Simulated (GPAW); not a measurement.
Runs of GPAW 26.7.0 on Sr. Symmetry: Fm-3m, No. 225, cubic system. Conventional cell: a = 6.085 Å, b = 6.085 Å, c = 6.085 Å, α = 90.00°, β = 90.00°, γ = 90.00°. Sr (site symmetry m-3m) is surrounded by 12 Sr at 4.30 Å. 

| level | gap on the mesh (eV) | pressure (GPa) | relaxed volume (Å³/atom) |
| --- | --- | --- | --- |
| PBEsol+D4 | none | 0.0 | 51.37 |
| PBEsol | none | 0.1 | (a) |
| PBEsol+D3(BJ) | none | 0.0 | (b) |
| PBEsol+D3(BJ)+ATM | none | 0.0 | 49.15 |
| PBEsol+D3 | none | 0.0 | 51.17 |

Alike in all rows: task relaxation of cell and atoms; potentials or basis PAW data sets generated in the run's folder for this functional, pw; no spin polarisation; cell relaxed; k mesh 8 × 8 × 8; cutoff (eV) 600; smearing fermi-dirac 0.05 eV.

Question: Estimate the missing entries.

Answer: (a) 51.89; (b) 48.98.

Caveats: the real-space grid changes only in steps as the cell moves; pairwise dispersion overbinds metals, which lowers pressure and volume (some runs).

A k mesh can miss the band edges, and the runs leave out spin-orbit coupling on Sr.

A gap of «none» marks a metal or a gap under the smearing width.

Timing: 5 timed runs behind this needed 31 to 41 s of wall time each (median 41 s), on one thread of Intel Xeon Platinum 8259CL (Skylake/Cascade Lake). For example: PBEsol cell relaxation, 31 s; PBEsol+D3(BJ) cell relaxation, 41 s. Each time covers all that its run computed. The hosts were shared, so the times are rough.
